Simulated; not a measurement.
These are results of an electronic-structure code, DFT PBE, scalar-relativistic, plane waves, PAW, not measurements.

Plane waves to 420 eV, a k mesh through Γ of 6×6×4 on the computed 4-atom cell and Gaussian smearing (0.02 eV); no spin polarisation.

Structure with the computed forces (eV/Å) in the last three columns:

```xyz
4
Lattice="4.3877 0.0030 0.1261 0.0030 4.5327 0.0156 0.1874 0.0231 6.3539" Properties=species:S:1:pos:R:3:forces:R:3 pbc="T T T" pressure_GPa=3.42
Ag    0.0084    0.0184   -0.0186    0.3390   -0.0740   -0.1210
Ag    2.2099    2.2376    0.0862   -0.4390    0.1010    0.1890
I     0.1136    2.2926    4.6078    0.4650    0.0860   -0.7130
I     2.2463    0.0102    1.8202   -0.3640   -0.1130    0.6450
```

Stress tensor (GPa, compression positive):

```
 4.08  0.02 -1.96
 0.02  2.34 -0.46
-1.96 -0.46  3.85
```

 The cell holds layers, and where no dispersion correction was added their binding is poorly described.

This form isn't the usual stable structure of the compound.

The PBE single point behind this (4 atoms in its input) needed 30 s of wall time on one thread (processor not recorded). The program was a development build.
